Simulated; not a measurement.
## BAs with vanadium replacing B, one structure, two calculations

Cell: a supercell of BAs (zinc blende type, F-43m) built from an entry of the Crystallography Open Database (COD), with the ions relaxed around the defect (PBE).

Space group F-43m (No. 216); a = 14.3310 Å.

| site | Wyckoff | site symmetry | x | y | z |
| --- | --- | --- | --- | --- | --- |
| V | 4a | -43m | 0.5000 | 0.0000 | 0.5000 |
| B2 | 48h | ..m | 0.6686 | 0.0003 | 0.6686 |
| B5 | 16e | .3m | 0.8334 | 0.8335 | 0.6665 |
| B9 | 16e | .3m | 0.1665 | 0.6666 | 0.8334 |
| B15 | 24f | 2.mm | 0.0000 | 0.6666 | 0.0000 |
| As28 | 16e | .3m | 0.5925 | 0.9075 | 0.5925 |
| As29 | 24g | 2.mm | 0.7500 | 0.9172 | 0.7500 |
| As33 | 48h | ..m | 0.0832 | 0.7499 | 0.9168 |
| As41 | 16e | .3m | 0.9167 | 0.5833 | 0.9167 |
| As54 | 4c | -43m | 0.2500 | 0.2500 | 0.2500 |

One atom of each set is listed; the run and its k-mesh use a cell of 54 atoms with edges of 10.13, 10.13, 10.13 Å.

First run. Level of theory: DFT, PBE, plane waves and PAW, scalar-relativistic, collinear spin, 420 eV cutoff, Γ-centred 2×2×2 k-points, Fermi–Dirac smearing 0.01 eV. Start moments as typed (μB): 2 on each V, none on the rest.

| site | V_zz (10²¹ V/m²) | η | m (μB) |
| --- | --- | --- | --- |
| V | -0.004 | 0.00 | 1.44 |
| B2 | -0.13 | 0.59 | 0.01 |
| B5 | -0.027 | 0.01 | 0.00 |
| As28 | -15.63 | 0.00 | -0.01 |
| As29 | 1.48 | 0.26 | 0.00 |
| As33 | 0.67 | 0.17 | 0.00 |
| As41 | -0.075 | 0.00 | 0.00 |

Second run. The same atoms and settings, except that the functional is r2SCAN and the cutoff is 500 eV.

(1) Given the first result, estimate the second.

Answers

(1) 

```csv
site,V_zz,η,change of V_zz,m (μB)
V,<0.005,–,0.00,1.54
B2,-0.14,0.47,-0.01,0.01
B5,-0.024,0.01,0.00,0.00
As28,-16.79,0.00,-1.16,-0.02
As29,1.53,0.31,+0.05,0.00
As33,0.65,0.15,-0.02,0.00
As41,-0.091,0.00,-0.02,0.00
```

The largest change of V_zz is on As28, from -15.63 to -16.79. In per cent, |V_zz| changes by -2 to +7 on As (all sites that start above 0.5). Other sites with |V_zz| of 0.02 or less aren't listed. The absolute magnetisation of the cell goes from 2.3 to 2.5 μB.

The defect repeats with the cell of 54 atoms, so it feels its images: sites between two images don't show the values beside a lone defect, and zeros or small values of η there can come from the images' arrangement.
For the first run: The centre was started off its lattice site, so that it could distort. With a gap of 0.7 eV on this mesh, small gradients can still move by 0.1 × 10²¹ V/m² or more as the k-mesh gets denser. The cell keeps the host's lattice, where the PBE pressure is 6 GPa.
For the second run: The program didn't check the stability of this electronic state in full, so a lower one may lie near.

Cost: of two timed runs behind this (inputs of 54 atoms), the shorter took 96 s of wall time and the longer 2.8 min, on 4 threads of AMD EPYC 9R14 (Zen 4). Launch command: `dft run input.yaml --threads 4 --pin off --max-ram 10240MiB --backend cpu --events-out ev --progress --plain --runs-dir out`. The machines were shared, so the times are rough. The program was a development build.
